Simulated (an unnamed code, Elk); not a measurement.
PaO: Kohn–Sham core eigenvalues

```
Pa O
1.0
     0.00000    2.46130    2.46130
     2.46130    0.00000    2.46130
     2.46130    2.46130    0.00000
Pa O
1 1
Direct
  0.50000 0.50000 0.50000
  0.00000 0.00000 0.00000
```

Atoms are numbered in the order listed.

Conventional cell: a = 4.923 Å, b = 4.923 Å, c = 4.923 Å, α = 90.00°, β = 90.00°, γ = 90.00°. Pa (atom 1) is surrounded by 6 O at 2.46 Å. O (atom 2) has 6 Pa at 2.46 Å as nearest neighbours.

The cell is COD entry 1537781, as deposited and not checked against the literature; nothing was relaxed.

Where the f shell is localised, expect the real compound to differ from this run without U.

Computed with DFT, PBE, all-electron APW+lo, Dirac cores, scalar-relativistic bands in Elk 11.2.3 with local patches.

Sampling and basis: a Γ-centred 10×10×10 k mesh, Fermi–Dirac smearing of 0.0136 eV, R·Kmax = 8 on the mean sphere radius, lmax = 10, no spin polarisation; the unnamed code's LAPW agrees with Elk's plain run of this crystal in finding no gap (where the two part, Elk's levels and gaps are left out).

Levels are Kohn–Sham eigenvalues in eV below the Fermi level. Cores are solved by the Dirac equation on point nuclei, without Breit or QED terms; the bands are scalar-relativistic. These are initial-state values: measured binding energies are usually larger (except deep s levels of the heaviest atoms), while splittings and shifts carry over better.

O2 (sphere radius 1.60 bohr, 7.16 e inside): 1s 508.87

(1) List the core levels of Pa1.

Shifts from these values (positive: deeper below the Fermi level) under changes of the run:

```tsv
change	Pa1 1s (eV)	Pa1 5d5/2 (eV)	O2 1s (eV)
functional LDA	-83.93	-0.19	-4.00
functional AM05	-78.40	-0.12	-3.26
volume scaled by 1.05	+0.01	0.00	-0.09
volume scaled by 0.95	0.00	+0.01	+0.10
```

## Answers

(1) 1s 112793.1, 2s 20975.5, 2p1/2 20213.3, 2p3/2 16585.6, 3s 5273.2, 3p1/2 4928.1, 3p3/2 4094.7, 3d3/2 3548.3, 3d5/2 3378.3, 4s 1332.45, 4p1/2 1177.72, 4p3/2 961.66, 4d3/2 715.25, 4d5/2 675.42, 4f5/2 351.96, 4f7/2 341.69, 5s 292.09, 5p1/2 232.67, 5p3/2 182.30, 5d3/2 95.47, 5d5/2 88.00.

Wall times with 2 atoms in the input: unnamed code, 70 s, on one thread (processor not recorded). Time covers all that its run computed. The unnamed code was a development build.
